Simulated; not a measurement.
**What moves the pressure of HfOs?**

```yaml
crystal:
  lattice:
    - [3.23900, 0.00000, 0.00000]
    - [0.00000, 3.23900, 0.00000]
    - [0.00000, 0.00000, 3.23900]
  atoms:
    - { symbol: Hf, position: [0.00000, 0.00000, 0.00000] }
    - { symbol: Os, position: [0.50000, 0.50000, 0.50000] }
```

Atom numbers follow the list: Hf1, Os2.

Conventional cell: a = 3.239 Å, b = 3.239 Å, c = 3.239 Å, α = 90.00°, β = 90.00°, γ = 90.00°. Around Hf (atom 1) lie 8 Os at 2.81 Å. Around Os (atom 2) lie 8 Hf at 2.81 Å.

The cell is COD entry 1523505, as deposited and not checked against the literature; nothing was relaxed.

These are results of an electronic-structure code, DFT, PBE, all-electron LAPW, scalar-relativistic, not measurements.

Settings: a Γ-centred 10×10×10 k mesh, Fermi–Dirac smearing of 0.05 eV, basis error target 1 meV/atom, no spin polarisation.

Spin–orbit coupling is off unless a change turns it on.

In this reference run the pressure is 4.3 GPa (positive in compression). Each change below is made alone, on the same k mesh, with fractional coordinates held unless an atom is moved; x, y and z are the Cartesian axes.

Problem. One change shifts the pressure by +0.6 GPa. Which?
A. x and y strained by +1.5 %, z held
B. functional lda
C. equal xy, yz and zx engineering shear strains of -1 %
D. atom 1 (Hf) moved by (0.0000, 0.0000, 0.0800) Å
E. functional pbesol
F. volume scaled by 1.025

Solution. D. The others give: functional pbesol, -7.8 GPa; functional lda, -13.2 GPa; equal xy, yz and zx engineering shear strains of -1 %, +0.1 GPa; volume scaled by 1.025, -5.5 GPa; x and y strained by +1.5 %, z held, -6.6 GPa.

Time and hardware: 7 timed runs behind this (inputs of 2 atoms) took 18 to 59 s of wall time each (median 29 s), on one thread of Intel Xeon 6975P-C (Granite Rapids), where recorded. Launch command of the longest: `dft run input.yaml --threads 1 --pin off --max-ram 2048MiB --backend cpu --events-out ev --progress --plain --runs-dir out`. Some hosts were shared with other jobs. The program was a development build.
